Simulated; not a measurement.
**Pressure against volume: CsCl**

```
Cs Cl
1.0
     0.00000    3.51000    3.51000
     3.51000    0.00000    3.51000
     3.51000    3.51000    0.00000
Cs Cl
1 1
Direct
  0.00000 0.00000 0.00000
  0.50000 0.50000 0.50000
```

The cell is COD entry 9008620, as deposited and not checked against the literature; nothing was relaxed.

Spin–orbit coupling is left out, though it moves levels of the heavy atoms by tenths of an eV or more.

Methods: DFT, PBE, all-electron LAPW, scalar-relativistic; DFT, PBE, PAW with the program's default frozen-core files, scalar-relativistic.

For LAPW: a Γ-centred 6×6×6 k mesh, Fermi–Dirac smearing of 0.02 eV, basis error target 0.5 meV/atom, no spin polarisation. PAW takes a cutoff of 420 eV at this cell. The runs share mesh, smearing and spin set-up. Plane-wave (PAW) pressures include the program's estimate of the Pulay term.

The cell above is scaled evenly, with fractional coordinates and shape held.

| V/V(cell) | V (Å³/atom) | P, LAPW (GPa) | P, PAW (GPa) | gap on the k mesh, LAPW (eV) |
| --- | --- | --- | --- | --- |
| 0.9500 | 41.081 | 1.12 | 1.12 | 5.03 |
| 0.9750 | 42.162 | 0.69 | 0.69 | 4.98 |
| 1.0000 | 43.244 | 0.32 | 0.32 | 4.91 |
| 1.0250 | 44.325 | 0.00 | -0.01 | 4.84 |
| 1.0500 | 45.406 | -0.28 | -0.28 | 4.77 |

Task: What do Birch–Murnaghan fits to the pressures give?

Result: LAPW: V0 = 44.31 Å³/atom, B0 = 12 GPa, B0′ = 5.1; PAW: V0 = 44.30 Å³/atom, B0 = 12 GPa, B0′ = 5.1.

PAW's V0 lies -0.01 % from the all-electron value and its B0 0.0 %. Symmetry fixes shape and coordinates here, so this is the relaxed modulus.

Run times: 10 timed runs behind this (inputs of 2 atoms) took 2.6 to 9.3 s of wall time each (median 2.9 s), on one thread (processor not recorded). The program was a development build.
